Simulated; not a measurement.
## IrRh₃: energy from the work of forces and stress

```
Ir Rh
1.0
    -1.90678    1.90678    3.81949
     1.90678   -1.90678    3.81949
     1.90678    1.90678   -3.81949
Ir Rh
1 3
Direct
  0.00000 0.00000 0.00000
  0.75000 0.25000 0.50000
  0.25000 0.75000 0.50000
  0.50000 0.50000 0.00000
```

All numbers below come from an electronic-structure code, DFT PBE, scalar-relativistic, plane waves, PAW.

Plane waves to 420 eV, a k mesh through Γ of 16×16×16 on the computed 4-atom cell and Gaussian smearing (0.10 eV); no spin polarisation.

At the start the stress (GPa, compression positive, xx yy zz yz xz xy) is 5.21 5.21 5.03 0.00 0.00 0.00 and all forces are under 0.005 eV/Å. Each variant moves atoms by u and then strains the cell by ε, so an atom ends at (r + u)(1 + ε); shears are tensor components, each standing twice in ε. The starting volume is 55.55 Å³.

Variant 1: strain (xx yy zz yz xz xy, %) 2.24 2.24 5.24 0.00 0.00 0.00. There the stress is -15.65 -15.65 -21.83 0.00 0.00 0.00 GPa.

Variant 2: strain (xx yy zz yz xz xy, %) -2.13 -2.13 6.87 0.00 0.00 0.00. There the stress is 7.66 7.66 -15.88 0.00 0.00 0.00 GPa.

Variant 3: strain (xx yy zz yz xz xy, %) 0.58 0.58 -2.42 0.00 0.00 0.00. There the stress is 6.66 6.66 14.87 0.00 0.00 0.00 GPa.

Variant 4: strain (xx yy zz yz xz xy, %) 5.32 5.32 -3.68 0.00 0.00 0.00. There the stress is -16.88 -16.88 0.91 0.00 0.00 0.00 GPa.

Q: Estimate each change of free energy from forces and stresses by the trapezoid rule along the path (r + tu)(1 + tε), t from 0 to 1, and compare with the computed change.

A: The derivative of the energy along the path is −F·u(1 + tε) for the atoms and −V σ(1 + tε)⁻¹ : ε for the cell, with F, σ and V taken at t (σ positive in compression; 1 eV/Å³ = 160.2 GPa). Averaging t = 0 and t = 1 gives, in meV per atom:
```
variant work on atoms work on cell sum computed
      1            0.0          62.9  62.9      70.9
      2            0.0          54.7  54.7      57.7
      3            0.0          15.1  15.1      15.0
      4            0.0          64.6  64.6      75.1
```

The rule is exact for a quadratic energy surface and overshoots a term ct³ by c/2, so the difference between the last two columns measures the net anharmonic part along the path (terms of opposite sign can cancel, and the finite basis adds a little): 1 to 14 % here.

Spin–orbit coupling is left out, which can shift energies with elements as heavy as these.

Run times: 5 timed runs behind this (PBE single point; inputs of 4 atoms) took 40 to 86 s of wall time each (median 64 s), on one thread (processor not recorded). The program was a development build.
